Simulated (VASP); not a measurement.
NbB2: vibrations by finite differences with PBEsol

The system is NbB2.

```
Nb B
1.0
     3.09156    0.00000    0.00000
    -1.54578    2.67737    0.00000
     0.00000    0.00000    3.31660
Nb B
1 2
Direct
  0.00000 0.00000 0.00000
  0.33333 0.66667 0.50000
  0.66667 0.33333 0.50000
```

```yaml
Program: VASP 6.6.1
Task: vibrations by finite differences
Functional: PBEsol
Potentials_or_basis: VASP PAW PBE potentials, release 64 (Nb_sv, B)
Cutoff: 520 eV
k_mesh: 15 × 15 × 12
Occupations: gaussian, width 1 eV
Spin: no spin polarisation
Ions_in_elastic_constants: relaxed
Further_INCAR_settings: ALGO = Normal; EDIFF = 1e-08; NBANDS = 16; IBRION = 6; POTIM = 0.015; NSW = 1; ISIF = 3
```

- Voigt bulk modulus: 295 GPa
- Highest phonon frequency at Γ: 812 cm⁻¹

Phonon frequencies in cm⁻¹ (negative: imaginary):
```
              q point                    frequencies
(0.000, 0.000, 0.000)  0 0 0 416 416 482 553 812 812
```

Elastic tensor in Voigt notation (GPa, in the Cartesian axes of the cell as first typed):
```
614 113 191   0   0   0
113 614 191   0   0   0
191 191 434   0   0   0
  0   0   0 235   0   0
  0   0   0   0 235   0
  0   0   0   0   0 251
```

Clamped-ion elastic tensor (GPa):
```
614 113 191   0   0   0
113 614 191   0   0   0
191 191 434   0   0   0
  0   0   0 235   0   0
  0   0   0   0 235   0
  0   0   0   0   0 251
```

It took 6.8 min on 4 MPI ranks on Intel(R) Xeon(R) Platinum 8488C (Sapphire Rapids), with other jobs on the host, peak memory 0.64 GiB a rank.

Caveat: elastic constants of metals need much finer meshes, so these are rough; the PAW data sets were made with another functional, which shifts forces and pressure a little.
